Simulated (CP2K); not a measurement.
Runs of CP2K 2026.2 on Ga2O3. The typed cell holds 10 atoms: a = 5.322 Å, b = 5.322 Å, c = 5.322 Å, α = 55.82°, β = 55.82°, γ = 55.82°. 

```tsv
level	gap on the mesh (eV)	pressure (GPa)	largest force (eV/Å)
PBE+D3(BJ)	1.75	20.7	6.92
PBE+D4	1.75	(b)	6.91
PBE+D2	1.75	20.2	6.95
PBE+D3(BJ)+ATM	1.75	(c)	6.92
PBE+D3	1.75	21.3	(a)
```

Alike in all rows: task single point; potentials or basis POTENTIAL_UZH Ga GTH-PBE-q13, O GTH-PBE-q6; DZVP-MOLOPT-PBE-GTH basis; no spin polarisation; cell all atoms moved at random; k mesh 5 × 5 × 5; smearing fermi-dirac 0.05 eV.

Question: Estimate the missing entries.

Answer: (a) 6.93; (b) 19.0; (c) 21.1.

Caveats: the basis of atomic orbitals isn't converged, which shifts pressures, moduli and gaps; forces of over 1 eV/Å show positions far from the minimum, so gaps and moduli don't describe the material at rest.

A k mesh can miss the band edges, and the runs leave out spin-orbit coupling on Ga.

Time and hardware: 5 timed runs behind this (inputs of 10 atoms) took 2 to 2.9 min of wall time each (median 2 min), on 2 MPI ranks of Arm Neoverse V2. Of these: PBE+D2 single point, 2 min; PBE+D4 single point, 2 min. This isn't a like-for-like benchmark. The hosts were shared, so the times are rough.
